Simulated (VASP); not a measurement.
**LaH3: single point with PBE**

LaH3:

```xyz
4
Lattice="0.0000 2.7845 2.7845 2.7845 0.0000 2.7845 2.7845 2.7845 0.0000" Properties=species:S:1:pos:R:3 pbc="T T T"
La    0.0000    0.0000    0.0000
H     2.7845    2.7845    2.7845
H     4.1767    4.1767    4.1767
H     1.3922    1.3922    1.3922
```

The cell comes from a database or a generator and needn't be the stable form of this composition.

```
Program             : VASP 6.6.1
Task                : single point
Functional          : PBE
Potentials or basis : VASP PAW PBE potentials, release 64 (La, H)
Cutoff              : 520 eV
k mesh              : 14 × 14 × 14
Occupations         : gaussian, width 0.1 eV
Spin                : no spin polarisation
```

```yaml
Pressure: -0.3 GPa
Band_gap_on_the_k_mesh: none (metal or under the smearing width)
```

Levels at points of the mesh, in eV from the Fermi level:
| k point | band 4 | band 5 | band 6 | band 7 | band 8 | band 9 | band 10 | band 11 |
| --- | --- | --- | --- | --- | --- | --- | --- | --- |
| (0.00, 0.00, 0.00) | -16.76 | -8.15 | -3.16 | 0.23 | 0.23 | 0.23 | 0.26 | 1.11 |
| (0.50, 0.00, 0.00) | -16.89 | -6.17 | -4.19 | -2.32 | 0.08 | 0.08 | 1.19 | 1.19 |
| (0.50, 0.50, 0.00) | -17.11 | -5.75 | -5.54 | -3.27 | 1.18 | 1.18 | 1.30 | 1.51 |

Run time: 63 s on 1 thread of Intel(R) Xeon(R) Platinum 8488C (Sapphire Rapids), with other jobs on the host, peak memory 0.23 GiB.

The run has no spin-orbit coupling, so splittings on La are missing.
